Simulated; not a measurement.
## PbS (Galena): equation of state with r2SCAN

The system is PbS (Galena).

```
Pb S
1.0
     0.00000    2.96575    2.96575
     2.96575    0.00000    2.96575
     2.96575    2.96575    0.00000
Pb S
1 1
Direct
  0.00000 0.00000 0.00000
  0.50000 0.50000 0.50000
```

```json
{
 "Program": "unnamed code",
 "Task": "equation of state",
 "Functional": "r2SCAN",
 "Potentials or basis": "all-electron LAPW, scalar-relativistic",
 "Basis error allowed": "0.001 eV/atom",
 "k mesh": "8 × 8 × 8",
 "Occupations": "fermi-dirac, width 0.05 eV",
 "Spin": "no spin polarisation"
}
```

The equilibrium volume is 26.66 Å³/atom. The bulk modulus is 58 GPa and the pressure derivative of the bulk modulus is 4.3.

Energy against volume, from the lowest point:
| volume (Å³/atom) | energy (meV/atom) |
| --- | --- |
| 24.521 | 35.80 |
| 25.042 | 19.71 |
| 25.564 | 8.71 |
| 26.086 | 2.28 |
| 26.607 | 0.00 |
| 27.129 | 1.43 |
| 27.651 | 6.23 |

All runs of the series together: 66 s on 1 thread of Intel(R) Xeon(R) Platinum 8488C (Sapphire Rapids), with other jobs on the host.

The run has no spin-orbit coupling, so splittings on Pb are missing. Zero-point motion and thermal expansion aren't in these numbers.
